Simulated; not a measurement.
Scaling over threads: r2SCAN with spin-orbit coupling, Al2HgTe4 (I-4), atoms displaced at random by about 0.04 Å along each cell vector

All times were clocked for whole runs of the program, start-up included, one run at a time with no other job on the machine: an Arm Neoverse N1 node (56 of its 64 cores, memory capped at 64 GiB). Times and memory are rounded to two significant figures, and ratios are formed from the unrounded values. A row is a single run, so small differences between rows aren't established. Precision is the program's default, which can work at lower precision in parts of a run.

Commands are shown without the flags for output files and display.

The PAW files were made with PBE. For this functional the program regenerates the frozen cores at set-up.

```
atoms                                                              : 7
valence electrons                                                  : 90
cell volume                                                        : 230.8 Å³
cutoff (chosen by the program)                                     : 500 eV
k mesh                                                             : 3×3×4
k points solved                                                    : 19
symmetry operations used (translations within a supercell counted) : 1
plane waves at Γ                                                   : 5881
dense FFT grid                                                     : 60×60×60
bands at the start                                                 : 108
spin                                                               : spin-orbit
first density                                                      : superposed atoms
```

Input:

```yaml
crystal:
  lattice:
    - [-3.113194, 3.113194, 5.953631]
    - [3.113194, -3.113194, 5.953631]
    - [3.113194, 3.113194, -5.953631]
  atoms:
    - { symbol: Al, position: [0.254209, 0.757113, 0.495920] }
    - { symbol: Al, position: [0.495372, 0.502031, 0.009365] }
    - { symbol: Hg, position: [0.002302, -0.006052, -0.003962] }
    - { symbol: Te, position: [0.864062, 0.400075, 0.984879] }
    - { symbol: Te, position: [0.408340, 0.878368, 0.016291] }
    - { symbol: Te, position: [0.116806, 0.135983, 0.532265] }
    - { symbol: Te, position: [0.613975, 0.589765, 0.474600] }
kpoints:
  mp_grid: { grid: [3, 3, 4] }
hamiltonian:
  xc: r2scan
magnetization: { noncollinear: true, spin_orbit: true }
scf:
  occupations: { method: gaussian, width: 0.05 }
output: { forces: true }
```

Commands:

```bash
taskset -c 8-63 dft run input.yaml --threads 4 --backend cpu --max-ram 64GiB
taskset -c 8-63 dft run input.yaml --threads 8 --backend cpu --max-ram 64GiB
taskset -c 8-63 dft run input.yaml --threads 28 --backend cpu --max-ram 64GiB
taskset -c 8-63 dft run input.yaml --threads 42 --backend cpu --max-ram 64GiB
taskset -c 8-63 dft run input.yaml --backend cpu --max-ram 64GiB
```

```
threads  wall time  speed-up  efficiency  SCF clock  outside it  CPU time  SCF iterations  peak memory (GiB)  workers pinned          remarks
      4    2.1 min       1.0       100 %    2.1 min       1.1 s   8.3 min               8                3.7              no  workers unbound
      8       64 s       2.0        98 %       63 s      0.97 s   8.4 min               8                5.4              no  workers unbound
     28       20 s       6.1        88 %       19 s      0.93 s   8.9 min               8                9.2             yes                 
     56       13 s       9.8        70 %       12 s      0.96 s    11 min               8                9.5             yes
```

The SCF clock is the program's own. It runs from the start of the first SCF loop to the final result and holds forces, stress, later SCFs and response steps. Outside it lie start-up, exit and the set-up ahead of the first loop, which depends on the cell and the method.

«workers unbound»: the program didn't bind its workers to cores in this run.

Speed-up and efficiency count from the run on 4 threads. What limits the scaling wasn't traced.

The workers were bound to cores in some of these runs and not in others, so the runs aren't quite one series.

Problem. What is the wall time on 42 threads?

Solution. It took 15 s, a speed-up of 8.3 and an efficiency of 79 %, with 9.6 min of CPU time. Its workers were bound to cores, unlike those of the run on 4 threads.
